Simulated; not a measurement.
Input and command of a calculation (plane waves; scalar-relativistic PAW potentials unless the input names others):

```yaml
crystal:
  lattice:
    - [3.1535737114, 0.0, 0.0]
    - [0.0, 4.471488631, 0.0]
    - [0.0, 0.0, 25.1815472344]
  atoms:
    - { symbol: O, position: [0.5, 0.1912180422, 0.3375487583] }
    - { symbol: Ir, position: [0.0, 0.0, 0.3715033558] }
    - { symbol: O, position: [0.5, 0.8087819578, 0.4054579534] }
    - { symbol: O, position: [0.0, 0.3087819578, 0.4263337839] }
    - { symbol: Ir, position: [0.5000019039, 0.5007941355, 0.4600270233] }
    - { symbol: O, position: [6.0877e-06, 0.6869243095, 0.4942574953] }
    - { symbol: O, position: [0.499936027, 0.2004488214, 0.5155745836] }
    - { symbol: Ir, position: [-4.25341e-05, 0.0305029422, 0.5526592935] }
    - { symbol: O, position: [0.5000322389, 0.8725643805, 0.5874979854] }
    - { symbol: H, position: [8.24691e-05, 0.3118547075, 0.5909863837] }
basis:
  ecutwfc: 420
kpoints:
  mp_grid: { grid: [9, 7, 1] }
hamiltonian:
  xc: pbesol
scf:
  occupations: { method: gaussian, width: 0.1 }
  max_iter: 2.5
output:
  forces: true
  eigenvalues: true
efield:
  axis: 3
  dipole_correction: true
  ramp_width: 0.04
```

```bash
dft run input.yaml --threads 2 --pin off --max-ram 5120MiB --backend cpu --events-out ev --progress --plain --runs-dir out
```

**Question.** What is wrong with this input?

**Answer.** The program refuses it, because of a value of the wrong type (scf.max_iter: not typed → 2.5). Without that key it is accepted.

Abridged log:
```
Error: YAML parse error: error: line 25 column 13: invalid u64
  --> <input>:25:13
   |
23 | scf:
24 |   occupations: { method: gaussian, width: 0.1 }
25 |   max_iter: 2.5
   |             ^ invalid u64
26 | output:
27 |   forces: true
   |
```